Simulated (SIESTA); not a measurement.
The system is HgF2.

```
Hg F
1.0
     0.00000    2.77000    2.77000
     2.77000    0.00000    2.77000
     2.77000    2.77000    0.00000
Hg F
1 2
Direct
  0.00000 0.00000 0.00000
  0.75000 0.75000 0.75000
  0.25000 0.25000 0.25000
```

Base run:

```yaml
Program: SIESTA 5.4.2
Functional: BLYP
Potentials_or_basis: PseudoDojo 0.4 standard (PBE files)
Basis: DZP (energy shift 0.003 Ry; two zetas on semicore shells)
Grid_cutoff: 800 Ry
Energy_shift: 0.003 Ry
k_mesh: 8 × 8 × 8
Occupations: fermi-dirac, width 0.05 eV
Spin: no spin polarisation
```

Its results: band gap on the k mesh 1.35 eV, direct; pressure 8.6 GPa.

Question: The run is repeated on the same cell with these changes: functional from BLYP to vdW-DF-cx. What comes out?

Answer: Band gap on the k mesh 1.25 eV, direct; pressure 0.8 GPa.

Caveats: short orbitals over semicore shells can move pressures by several GPa; the valence orbitals were made in a potential fitted to the semicore shell under them, which widens gaps by tenths of an eV or more; the potentials were made for another functional, which shifts forces and pressure; spin-orbit coupling is left out, which moves the levels of the heavy elements; the basis of atomic orbitals isn't converged, which shifts pressures, moduli and gaps.

Wall-clock times with 3 atoms in the input: BLYP band structure, 22 s; vdW-DF-cx band structure, 42 s. They ran on one thread of Arm Neoverse V2. Launch command: `siesta < HgF2.fdf > HgF2.out 2>&1`. The times give a sense of scale, and aren't a controlled comparison. The hosts were shared with other jobs.
